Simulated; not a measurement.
# NaCoO2: a prediction, then the measurements

Computed with DFT PBE, scalar-relativistic, plane waves, PAW.

Cutoff 420 eV; k points 12×12×12 on the computed 4-atom cell (Γ-centred); Gaussian smearing, width 0.02 eV; no spin polarisation.

Relaxed structure, symmetry kept:

```xyz
4
Lattice="1.4635 0.8450 5.1983 -1.4635 0.8450 5.1983 0.0000 -1.6899 5.1983" Properties=species:S:1:pos:R:3 pbc="T T T"
Na    0.0000    0.0000    0.0000
Co    0.0000    0.0000    7.7974
O     0.0000    0.0000    3.5764
O     0.0000    0.0000   12.0185
```

| Item | Value |
| --- | --- |
| Space group | R-3m (No. 166) |
| Volume per atom | 9.64 Å³ |
| Formation energy from the elements' standard states (uncorrected) | -1.304 eV/atom |
| Kohn–Sham band gap | 0.90 eV, indirect from (0.375, 0.375, -0.464) to (0.234, 0.234, -0.495) (the valley at (0.286, 0.000, 0.000) lies within 0.03 eV, so the order isn't resolved) |
| Löwdin character of the top 1 eV of the valence band | Co 3d 86 %, O 2p 13 % |
| Löwdin character of the lowest 1 eV of the conduction band | Co 3d 61 %, O 2p 34 % (semilocal functionals without a Hubbard U place empty 3d levels too low) |
| Electron masses at the edge by Cartesian direction of the standard setting (m_e; degenerate bands sorted by energy; no spin-orbit coupling) | x: 1.6; y: 0.72; z: 1.5 |
| Hole masses at the edge by Cartesian direction of the standard setting (m_e; degenerate bands sorted by energy; no spin-orbit coupling) | x: 12; y: 2.5; z: 4.8 |
| Bulk modulus | 136 GPa |
| Its pressure derivative | 4.6 |
| Electronic dielectric constant xx, yy, zz of the standard setting (independent particles) | 9.9, 9.9, 5.7 |
| Bader charges (e) | Na (1 in the cell) 0.85, Co (1 in the cell) 1.31, O (2 in the cell) -1.08 |

A ferromagnetic start lost its moments in a first run, so spin was left out; other magnetic orders weren't tried.

**What was measured.**

“Crystal Structure and Elementary Properties of NaxCoO2 (x = 0.32, 0.5, 0.6, 0.75, and 0.92) in the Three-Layer NaCoO2 Family”, 2006, arxiv:cond-mat/0601587 quotes, for a bulk crystal of NaCoO2: lattice constant a 2.889 ± 0.002 Å.

From “Evidence of a single nonmagnetic Co3+ state in the Na1CoO2 cobaltate”, 2005, arxiv:cond-mat/0505668, for a powder of NaCoO2 at 300 K: lattice constant c 15.5989 ± 0.0002 Å.

A measured lattice constant a of NaCoO2 is 2.889 Å (quoted in the paper above); the calculated 2.927 Å misses it by +1.3 %. 3 values of this kind are on record (2.88627 to 2.889 Å); this one was drawn at random among those near their median, those with a stated uncertainty first. Measured lattice constant c of NaCoO2: 15.5989 Å (300 K; powder; the paper above). This calculation gives 15.595 Å (0.0 %). 3 values of this kind are on record (15.5868 to 15.609 Å); this one was drawn at random among those near their median, those with a stated uncertainty first. The calculation is for 0 K without zero-point motion.

Cost: 12 runs of about 9.4 core-minutes in all, on Arm Neoverse V2 (shared hosts).